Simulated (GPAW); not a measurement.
## HfS2: band structure with PBE

**Measured values to compare with.**

“Stress-Tuned Optical Transitions in Layered 1T-MX2 (M= Hf, Zr, Sn; X= S, Se) Crystals”, 2022, arxiv:2210.12074 quotes, for a bulk crystal of HfS2: band gap 1.96 eV (indirect).

HfS2:

```xyz
3
Lattice="3.6397 0.0000 0.0000 -1.8198 3.1520 0.0000 0.0000 0.0000 6.0556" Properties=species:S:1:pos:R:3 pbc="T T T"
Hf    0.0000    0.0000    0.0000
S     0.0000    2.1014    1.4294
S     1.8198    1.0507    4.6262
```

The cell is a database's computed one.

```
Program                   : GPAW 26.7.0
Task                      : band structure
Functional                : PBE
Potentials or basis       : GPAW PAW data sets (gpaw-data 1.2.1)
Cutoff                    : 600 eV
Basis                     : pw
k mesh                    : 6 × 6 × 4
Occupations               : fermi-dirac, width 0.05 eV
Spin                      : spin-orbit coupling, no magnetisation
Maxiter                   : 150
Band path                 : GMKGALHA,LM,KH
Band points               : 80
spin axis theta (degrees) : 90
spin axis phi (degrees)   : 0
Soc after scf             : second variation
```

```
Pressure                : 2.1 GPa
Largest force           : 0.237 eV/Å
Band gap on the k mesh  : 1.13 eV, indirect (least direct gap 1.91 eV)
Band gap along the path : 1.13 eV, indirect (least direct gap 1.91 eV)
```

Forces in eV/Å, atoms in the order of the input:
```
Hf   0.000  0.000  0.000
S    0.000  0.000  0.237
S    0.000  0.000 -0.237
```

Stress tensor (GPa, compression positive):
```
1.84 0.00 0.00
0.00 1.84 0.00
0.00 0.00 2.51
```

Levels at the corners of the path, in eV from the valence-band top:
```csv
point,band 22,band 23,band 24,band 25,band 26,band 27
Γ,-0.05,0.00,0.00,1.91,1.91,1.96
M,-1.79,-1.23,-1.23,1.27,1.27,3.84
K,-2.04,-1.61,-1.61,2.54,2.54,3.54
Γ,-0.05,0.00,0.00,1.91,1.91,1.96
A,-0.25,-0.09,-0.09,1.90,1.90,1.93
L,-1.17,-0.85,-0.85,1.13,1.13,3.85
H,-1.80,-1.79,-1.79,2.69,2.69,3.28
A,-0.25,-0.09,-0.09,1.90,1.90,1.93
L,-1.17,-0.85,-0.85,1.13,1.13,3.85
M,-1.79,-1.23,-1.23,1.27,1.27,3.84
K,-2.04,-1.61,-1.61,2.54,2.54,3.54
H,-1.80,-1.79,-1.79,2.69,2.69,3.28
```

Wall time 79 s on 1 thread of Arm Neoverse V2, with other jobs on the host, peak memory 0.39 GiB.

Against the measured gap of HfS2, 1.96 eV (indirect; quoted in “Stress-Tuned Optical Transitions in Layered 1T-MX2 (M= Hf, Zr, Sn; X= S, Se) Crystals”, 2022, arxiv:2210.12074), the calculated 1.13 eV is off by -0.83 eV. The value is that of PBE, without temperature or zero-point motion. Semilocal functionals fall short of measured gaps as a rule. The cell is a database's relaxed one, not the measured one, which moves gaps too.

Caveat: spin-orbit coupling was added after a scalar SCF, so levels and gaps hold it while energy, forces, pressure and moments don't; this program's spin-orbit splittings come out too wide for heavy elements; this functional lacks dispersion, which binds the layers, so the pressure and a relaxed spacing across them are unreliable.
